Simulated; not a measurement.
Trial inputs on SrZn2As2

The reference input for the program (plane-wave DFT with PAW):

```yaml
crystal:
  lattice:
    - [4.2158774965, 0.0, 0.0]
    - [-2.1079387482, 3.6510570112, 0.0]
    - [0.0, 0.0, 7.27099062]
  atoms:
    - { symbol: Sr, position: [0.0, 0.0, 0.0] }
    - { symbol: Zn, position: [0.66666667, 0.33333333, 0.37131616] }
    - { symbol: Zn, position: [0.33333333, 0.66666667, 0.62868384] }
    - { symbol: As, position: [0.66666667, 0.33333333, 0.72789612] }
    - { symbol: As, position: [0.33333333, 0.66666667, 0.27210388] }
basis:
  ecutwfc: 420
kpoints:
  mp_grid: { grid: [6, 6, 2] }
hamiltonian:
  xc: pbe
scf:
  occupations: { method: gaussian, width: 0.1 }
output:
  forces: true
  stress: true
  eigenvalues: true
```

Command:

```bash
dft run input.yaml --threads 1 --pin off --max-ram 1331MiB --backend cpu --events-out ev --progress --plain --runs-dir out
```

The run converges in 8 SCF iterations on 14 irreducible k-points: pressure 1.55 GPa, largest force 0.140 eV/Å, gap on the sampled k-points 0.33 eV.

Settings here are deliberately varied, not converged. Each trial's input is given as a difference from the reference's; energies are extrapolated to zero smearing where there is one, and pressure is positive in compression. Charged cells sit in a uniform background, and their pressures hang on that convention.

Trial 1:

```diff
 basis:
-  ecutwfc: 420
+  ecutwfc: -300
+  ecutrho_ratio: 3
 kpoints:
-  mp_grid: { grid: [6, 6, 2] }
+  mp_grid: { kspacing: 0.98 }
 hamiltonian:
-  xc: pbe
+  xc: r2scan
 scf:
-  occupations: { method: gaussian, width: 0.1 }
+  occupations: { method: explicit }
+  max_iter: 52
+magnetization:
+  spin_polarized: true
```

What does the program give?

The program refuses the input:

```text
Error: invalid value for `scf.occupations.values`: required for method: explicit
```

Next try, with these keys changed back:

```diff
 scf:
-  occupations: { method: explicit }
+  occupations: { method: gaussian, width: 0.1 }
```

The program refuses the input:

```text
Error: invalid value for `basis.ecutwfc`: must be finite and > 0; got -300 eV
```

Next try, with these keys changed back:

```diff
 basis:
-  ecutwfc: -300
+  ecutwfc: 500
```

The run converges in 13 SCF iterations on 2 irreducible k-points: pressure 1.26 GPa, largest force 0.222 eV/Å, gap on the sampled k-points 0.66 eV, cell moment 0.00 μB. It warns that the density cutoff lies under the recommended one; that no starting moments were given.

Trial 2:

```diff
 basis:
-  ecutwfc: 420
+  ecutwfc: 280
 hamiltonian:
-  xc: pbe
+  xc: rpbe
```

What does the program give?

The run converges in 8 SCF iterations on 14 irreducible k-points: pressure 3.87 GPa, largest force 0.249 eV/Å, gap on the sampled k-points 0.45 eV. It warns that the cutoff lies under the recommended one, 420 eV for these potentials. Forces of RPBE on these PAW sets can be off by 10 %.

Trial 3:

```diff
 hamiltonian:
+  dispersion: d3bj
```

What happens?

The run converges in 8 SCF iterations on 14 irreducible k-points: pressure -1.20 GPa, largest force 0.118 eV/Å, gap on the sampled k-points 0.33 eV.

Trial 4:

```diff
+total_charge: 0.1
 kpoints:
-  mp_grid: { grid: [6, 6, 2] }
+  mp_grid: { kspacing: 1.2 }
 hamiltonian:
-  xc: pbe
+  xc: revpbe
+  hubbard: { sites: [{ species: Zn, l: d, u_eff: 6.1 }] }
```

How does this run end?

The run converges in 11 SCF iterations on 2 irreducible k-points: pressure 5.15 GPa (with the neutralising background of the charged cell), largest force 0.296 eV/Å, no gap. Under a U the state reached may not be the lowest. Forces of revPBE on these PAW sets can be off by 10 %.

Trial 5 (origin moved):

```diff
 crystal:
   atoms:
-    - { symbol: Sr, position: [0.0, 0.0, 0.0] }
-    - { symbol: Zn, position: [0.66666667, 0.33333333, 0.37131616] }
-    - { symbol: Zn, position: [0.33333333, 0.66666667, 0.62868384] }
-    - { symbol: As, position: [0.66666667, 0.33333333, 0.72789612] }
-    - { symbol: As, position: [0.33333333, 0.66666667, 0.27210388] }
+    - { symbol: Sr, position: [0.139, 0.503, 0.5] }
+    - { symbol: Zn, position: [0.8056666667, 0.8363333333, 0.87131616] }
+    - { symbol: Zn, position: [0.4723333333, 1.1696666667, 1.12868384] }
+    - { symbol: As, position: [0.8056666667, 0.8363333333, 1.22789612] }
+    - { symbol: As, position: [0.4723333333, 1.1696666667, 0.77210388] }
 basis:
-  ecutwfc: 420
+  ecutwfc: "8 Ha"
 kpoints:
-  mp_grid: { grid: [6, 6, 2] }
+  mp_grid: { grid: [2, 6, 1] }
 scf:
+  lower_state_search: "off"
```

What happens?

The run converges in 9 SCF iterations on 6 irreducible k-points: energy 2.50 eV per atom above the reference, pressure 3.24 GPa (unreliable at so low a cutoff), largest force 0.305 eV/Å (unreliable too), gap on the sampled k-points 0.41 eV. It warns that the cutoff lies under the recommended one, 420 eV for these potentials; that the mesh lowers the symmetry.

Trial 6:

```diff
+total_charge: 0.1
 basis:
-  ecutwfc: 420
+  ecutwfc: "18 Ry"
 output:
+  efg: {}
```

What does the program give?

The run converges in 8 SCF iterations on 14 irreducible k-points: pressure 1.54 GPa (with the neutralising background of the charged cell) (unreliable at so low a cutoff), largest force 0.074 eV/Å (unreliable too), no gap. It warns that the cutoff lies under the recommended one, 420 eV for these potentials; that field gradients leave spin–orbit coupling out.

Trial 7 (origin moved):

```diff
 crystal:
   atoms:
-    - { symbol: Sr, position: [0.0, 0.0, 0.0] }
-    - { symbol: Zn, position: [0.66666667, 0.33333333, 0.37131616] }
-    - { symbol: Zn, position: [0.33333333, 0.66666667, 0.62868384] }
-    - { symbol: As, position: [0.66666667, 0.33333333, 0.72789612] }
-    - { symbol: As, position: [0.33333333, 0.66666667, 0.27210388] }
+    - { symbol: Sr, position: [0.97, 0.271, 0.502] }
+    - { symbol: Zn, position: [1.6366666667, 0.6043333333, 0.87331616] }
+    - { symbol: Zn, position: [1.3033333333, 0.9376666667, 1.13068384] }
+    - { symbol: As, position: [1.6366666667, 0.6043333333, 1.22989612] }
+    - { symbol: As, position: [1.3033333333, 0.9376666667, 0.77410388] }
+total_charge: -2
 kpoints:
-  mp_grid: { grid: [6, 6, 2] }
+  mp_grid: { grid: [3, 1, 1] }
+  band_path: { path: [[0, 0, 0], [0.5, 0, 0], [0.5, 0.5, 0.5]], npoints: 8 }
 hamiltonian:
-  xc: pbe
+  xc: pbesol
 scf:
-  occupations: { method: gaussian, width: 0.1 }
+  occupations: { method: fixed }
 output:
+  populations: true
```

How does this run end?

The run converges in 11 SCF iterations on 2 irreducible k-points: pressure 0.16 GPa (with the neutralising background of the charged cell), largest force 0.587 eV/Å, no gap. It warns that bands overlap at the filling; that the bands looked metallic on the way; that the mesh lowers the symmetry.

Trial 8:

```diff
+total_charge: 2
 basis:
-  ecutwfc: 420
+  xc_grid: 1
 kpoints:
-  mp_grid: { grid: [6, 6, 2] }
+  mp_grid: { grid: [3, 3, 1] }
 hamiltonian:
+  pseudopotentials: { kind: nc }
 scf:
+  lower_state_search: "off"
```

What does the program give?

The run converges in 10 SCF iterations on 3 irreducible k-points: at 1143 eV, the cutoff that these potentials take when none is typed, pressure 9.03 GPa (with the neutralising background of the charged cell), largest force 0.690 eV/Å, no gap, on another set of potentials (valence electrons Sr 10, Zn 20, As 15; in the reference Sr 10, Zn 12, As 15).

Wall times with 5 atoms in the input, where recorded: PBEsol single point, 7.6 s; PBE single point (4 runs), 4.5 to 18 s each; revPBE+U single point, 11 s; RPBE single point, 11 s; PBE+D3(BJ) single point, 15 s; r2SCAN single point, 19 s. They ran on one thread (processor not recorded). This isn't a like-for-like benchmark. The program was a development build.
